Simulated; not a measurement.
# Ga2O3: single point with PBE

The system is Ga2O3.

```
CELL_PARAMETERS angstrom
2.31792 1.25813 4.47427
-2.55099 1.42870 4.54915
0.03118 -3.00436 4.61371
ATOMIC_POSITIONS crystal
Ga 0.35532 0.35765 0.35486
Ga 0.14258 0.14427 0.14809
Ga 0.64685 0.64193 0.64522
Ga 0.85929 0.85231 0.85450
O 0.55159 0.94818 0.25058
O 0.24989 0.55250 0.94857
O 0.94469 0.25449 0.54970
O 0.44761 0.05485 0.74695
O 0.74922 0.44350 0.05594
O 0.05295 0.75033 0.44558
```

```
Program             : unnamed code
Task                : single point
Functional          : PBE
Potentials or basis : built-in PAW
Cutoff              : 250 eV
Density cutoff      : 1000 eV
k mesh              : 7 × 7 × 6
Occupations         : fermi-dirac, width 0.05 eV
Spin                : no spin polarisation
```

```
Pressure               : 16.7 GPa
Largest force          : 1.678 eV/Å
Band gap on the k mesh : 2.46 eV, indirect (least direct gap 2.60 eV)
```

Forces on the atoms (eV/Å):
```
Ga   0.711 -1.105 -1.043
Ga   0.372 -0.020  0.717
Ga  -1.074  0.834  0.829
Ga  -0.651  0.381 -0.762
O    0.306 -0.006  0.173
O    0.263 -0.875 -0.126
O    0.418 -0.269 -0.525
O   -0.054 -0.273 -0.096
O   -0.239  1.481  0.306
O   -0.052 -0.147  0.527
```

Stress tensor (GPa, compression positive):
```
27.38 11.97  5.01
11.97 15.84  8.05
 5.01  8.05  6.99
```

Levels at points of the mesh, in eV from the valence-band top:
| k point | band 40 | band 41 | band 42 | band 43 | band 44 | band 45 | band 46 | band 47 | band 48 | band 49 |
| --- | --- | --- | --- | --- | --- | --- | --- | --- | --- | --- |
| (0.00, 0.00, 0.00) | -0.64 | -0.56 | -0.51 | -0.23 | -0.14 | 2.46 | 6.46 | 6.68 | 8.97 | 9.32 |
| (0.00, 0.00, -0.50) | -1.39 | -1.22 | -1.11 | -0.34 | -0.22 | 6.02 | 6.33 | 6.49 | 6.65 | 9.48 |

Wall time 24 s on 4 threads of AMD EPYC 7571, on a shared host, peak memory 0.58 GiB.

Caveat: odd divisions of the mesh miss points on the zone boundary, where band edges often lie, so the gap on the mesh can be too wide; so large a pressure means that the cell lies far from this level's equilibrium, or that cutoff or potentials fall short; the pressure holds a Pulay correction of +139.5 GPa for the finite cutoff; forces of over 1 eV/Å show positions far from the minimum, so gaps and moduli don't describe the material at rest; the cutoff lies under the one recommended for these potentials. A k mesh can miss the band edges.
